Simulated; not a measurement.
**Polymorphs of Sn2S3**

Theory: DFT PBE, scalar-relativistic, plane waves, PAW. All cells share a 420 eV cutoff and Γ-centred k meshes spaced at most 0.3 Å⁻¹ (0.19 for metals, 2π included).

Temperature and zero-point effects are left out. Larger cells and other orderings weren't all tried, so the list isn't exhaustive. The k mesh leaves about 4 meV/atom of noise in metals. Weakly bound directions are ill-defined at this level, which has no dispersion term (Sn2S3 P-3m1, Sn2S3 R-3m). No run is spin-polarised.

```json
{"#": "1", "started from": "database cell", "space group": "Pnma (No. 62)", "atoms": "20", "V (Å³/atom)": "25.6", "ΔE (meV/atom)": "0", "gap on mesh (eV)": "0.84"}
{"#": "2", "started from": "A-type sesquioxide type, changed", "space group": "P-3m1 (No. 164)", "atoms": "5", "V (Å³/atom)": "25.7", "ΔE (meV/atom)": "49", "gap on mesh (eV)": "0.00"}
{"#": "3", "started from": "tetradymite type", "space group": "R-3m (No. 166)", "atoms": "5", "V (Å³/atom)": "26.3", "ΔE (meV/atom)": "50", "gap on mesh (eV)": "0.00"}
```

The lowest structure: Space group Pnma (No. 62), orthorhombic, a = 9.295 Å, b = 3.802 Å, c = 14.473 Å. Sn on Wyckoff site c (4 atoms of the primitive cell) has 6 S at 2.54–2.64 Å; Sn on Wyckoff site c (4 atoms of the primitive cell) is coordinated by 3 S at 2.66–2.73 Å; around S on Wyckoff site c (4 atoms of the primitive cell) lie 3 Sn at 2.59–2.64 Å; S on Wyckoff site c (4 atoms of the primitive cell) is coordinated by 3 Sn at 2.60–2.73 Å; S on Wyckoff site c (4 atoms of the primitive cell) is coordinated by 3 Sn at 2.54–2.66 Å. Its energy against the elements is -0.409 eV/atom. The zero of energy is the lowest elemental structures computed at the same level; no fitted shifts are applied.

```xyz
20
Lattice="9.2950 0.0000 0.0000 0.0000 3.8018 0.0000 0.0000 0.0000 14.4733" Properties=species:S:1:pos:R:3 pbc="T T T"
Sn    3.1692    2.8513    7.9578
Sn    6.1258    0.9504    6.5155
Sn    7.8167    2.8513   13.7521
Sn    1.4783    0.9504    0.7212
Sn    8.9816    2.8513    4.8739
Sn    0.3133    0.9504    9.5994
Sn    4.3341    2.8513    2.3628
Sn    4.9608    0.9504   12.1106
S     4.4761    2.8513    5.7193
S     4.8188    0.9504    8.7540
S     9.1236    2.8513    1.5174
S     0.1714    0.9504   12.9559
S     7.7221    2.8513    7.3004
S     1.5729    0.9504    7.1729
S     3.0746    2.8513   14.4096
S     6.2204    0.9504    0.0637
S     2.0581    2.8513   10.2382
S     7.2369    0.9504    4.2351
S     6.7056    2.8513   11.4718
S     2.5894    0.9504    3.0015
```

The second: Space group P-3m1 (No. 164), trigonal, a = 3.909 Å, c = 9.696 Å. Sn has 3 S at 2.63 Å and 3 S at 2.84 Å; around S on Wyckoff site a (1 atom of the primitive cell) lie 6 Sn at 2.84 Å; around S on Wyckoff site d (2 atoms of the primitive cell) lie 3 Sn at 2.63 Å.

Cost: 8 of the runs behind this (inputs of 2 to 32 atoms) took 6.6 s to 9.2 min of wall time each (median 91 s), on 1 to 10 threads of various Arm Neoverse and Intel Xeon processors (where recorded). Launch command of the longest: `dft run input.yaml --threads 1 --pin off --max-ram 2560MiB --backend cpu --events-out ev --progress --plain --runs-dir out`. Some hosts were shared, and the program was a development build.
